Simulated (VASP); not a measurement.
A run of VASP 6.6.1 is set up as follows.

File POSCAR:

```
Al2O3
1.0
    2.3988000139      1.3849478338      4.4627087000
   -2.3988000139      1.3849478338      4.4627087000
    0.0000000000     -2.7698956675      4.4627087000
Al O
4 6
Direct
    0.6931981500      0.6931981500      0.6931981500
    0.3068018500      0.3068018500      0.3068018500
    0.5000000000      0.5000000000      0.5000000000
    0.0000000000      0.0000000000      0.0000000000
    0.1079725200      0.3960377100      0.7203614700
    0.2796385300      0.8920274800      0.6039622900
    0.6039622900      0.2796385300      0.8920274800
    0.3960377100      0.7203614700      0.1079725200
    0.7203614700      0.1079725200      0.3960377100
    0.8920274800      0.6039622900      0.2796385300
```

File INCAR.step1:

```
  PREC = Accurate
  ENCUT = 520
  EDIFF = 1E-6
  ISMEAR = -1
  SIGMA = 0.05
  LREAL = False
  LASPH = True
  NELM = 100
  ALGO = Normal
  ISIF = 2
  LWAVE = False
  LCHARG = True
  GGA = 91
```

File KPOINTS.step1:

```
regular mesh
0
Gamma
  5 5 5
```

INCAR.step2

```
  PREC = Accurate
  ENCUT = 520
  EDIFF = 1E-6
  ISMEAR = 0
  SIGMA = 0.05
  LREAL = False
  LASPH = True
  NELM = 100
  ALGO = Normal
  ISIF = 2
  LWAVE = False
  LCHARG = False
  GGA = 91
  ICHARG = 11
```

KPOINTS.step2

```
path GLB1,BZGX,QFP1Z,LP
10
line-mode
reciprocal
 0.0000000000  0.0000000000  0.0000000000  G
 0.5000000000  0.0000000000  0.0000000000  L

 0.5000000000  0.0000000000  0.0000000000  L
 0.5000000000  0.2308730922 -0.2308730922  B1

 0.7691269078  0.5000000000  0.2308730922  B
 0.5000000000  0.5000000000  0.5000000000  Z

 0.5000000000  0.5000000000  0.5000000000  Z
 0.0000000000  0.0000000000  0.0000000000  G

 0.0000000000  0.0000000000  0.0000000000  G
 0.3654365461  0.0000000000 -0.3654365461  X

 0.6345634539  0.3654365461  0.0000000000  Q
 0.5000000000  0.5000000000  0.0000000000  F

 0.5000000000  0.5000000000  0.0000000000  F
 0.6345634539  0.6345634539  0.2308730922  P1

 0.6345634539  0.6345634539  0.2308730922  P1
 0.5000000000  0.5000000000  0.5000000000  Z

 0.5000000000  0.0000000000  0.0000000000  L
 0.7691269078  0.3654365461  0.3654365461  P
```

Potentials or basis: VASP PAW PBE potentials, release 64 (Al, O).

Run with:

```bash
$ cat potpaw_PBE.64/Al/POTCAR potpaw_PBE.64/O/POTCAR > POTCAR
$ cp INCAR.step1 INCAR
$ cp KPOINTS.step1 KPOINTS
$ mpirun -np 1 vasp_std > vasp.out
$ cp INCAR.step2 INCAR
$ cp KPOINTS.step2 KPOINTS
$ mpirun -np 1 vasp_std > vasp.out
```

Question: Estimate the band gap on the k mesh.

Answer: 6.11 eV, indirect (least direct gap 6.13 eV).

Question: Predict the band gap along the path.

Answer: 6.10 eV, indirect (least direct gap 6.13 eV).

Levels at the corners of the path, in eV from the valence-band top:
| point | band 20 | band 21 | band 22 | band 23 | band 24 | band 25 | band 26 | band 27 | band 28 | band 29 |
| --- | --- | --- | --- | --- | --- | --- | --- | --- | --- | --- |
| Γ | -0.77 | -0.77 | -0.05 | -0.02 | -0.02 | 6.10 | 9.04 | 10.92 | 11.74 | 11.74 |
| L | -0.99 | -0.99 | -0.88 | -0.23 | -0.22 | 9.17 | 9.30 | 9.52 | 9.74 | 11.65 |
| L | -0.99 | -0.99 | -0.88 | -0.23 | -0.22 | 9.17 | 9.30 | 9.52 | 9.74 | 11.64 |
| B1 | -1.04 | -0.86 | -0.78 | -0.51 | -0.30 | 9.24 | 9.54 | 9.88 | 10.27 | 10.45 |
| B | -1.04 | -0.86 | -0.78 | -0.51 | -0.30 | 9.24 | 9.54 | 9.88 | 10.27 | 10.45 |
| Z | -1.39 | -0.81 | -0.81 | -0.07 | -0.07 | 8.31 | 8.41 | 10.59 | 11.59 | 12.42 |
| Z | -1.39 | -0.81 | -0.81 | -0.07 | -0.07 | 8.31 | 8.41 | 10.59 | 11.59 | 12.44 |
| Γ | -0.77 | -0.77 | -0.05 | -0.02 | -0.02 | 6.10 | 9.04 | 10.92 | 11.74 | 11.74 |
| Γ | -0.77 | -0.77 | -0.05 | -0.02 | -0.02 | 6.10 | 9.04 | 10.92 | 11.74 | 11.74 |
| X | -0.99 | -0.85 | -0.71 | -0.44 | -0.31 | 9.00 | 9.52 | 9.77 | 10.22 | 10.48 |
| Q | -0.99 | -0.85 | -0.71 | -0.44 | -0.31 | 9.00 | 9.52 | 9.77 | 10.22 | 10.48 |
| F | -1.15 | -0.88 | -0.76 | -0.44 | -0.39 | 9.37 | 9.40 | 10.01 | 10.40 | 10.73 |
| F | -1.15 | -0.88 | -0.76 | -0.44 | -0.39 | 9.37 | 9.40 | 10.01 | 10.40 | 10.73 |
| P1 | -1.26 | -0.91 | -0.74 | -0.60 | -0.32 | 9.54 | 9.56 | 9.93 | 10.30 | 10.44 |
| P1 | -1.26 | -0.91 | -0.74 | -0.60 | -0.32 | 9.54 | 9.56 | 9.93 | 10.30 | 10.44 |
| Z | -1.39 | -0.81 | -0.81 | -0.07 | -0.07 | 8.31 | 8.41 | 10.59 | 11.59 | 12.44 |
| L | -0.99 | -0.99 | -0.88 | -0.23 | -0.22 | 9.17 | 9.30 | 9.52 | 9.74 | 11.63 |
| P | -1.26 | -0.91 | -0.74 | -0.60 | -0.32 | 9.54 | 9.56 | 9.93 | 10.30 | 10.44 |

Caveat: the log is that of the step along the path at fixed density, whose energy, stress, charges and moments have no meaning. A hybrid or GW would open this gap; PW91 tends to underestimate it.

The PW91 band structure behind this (10 atoms in its input) took 4.8 min (wall time) on one MPI rank of Intel Xeon Platinum 8375C (Ice Lake). The host was shared with other jobs, which can slow a run.
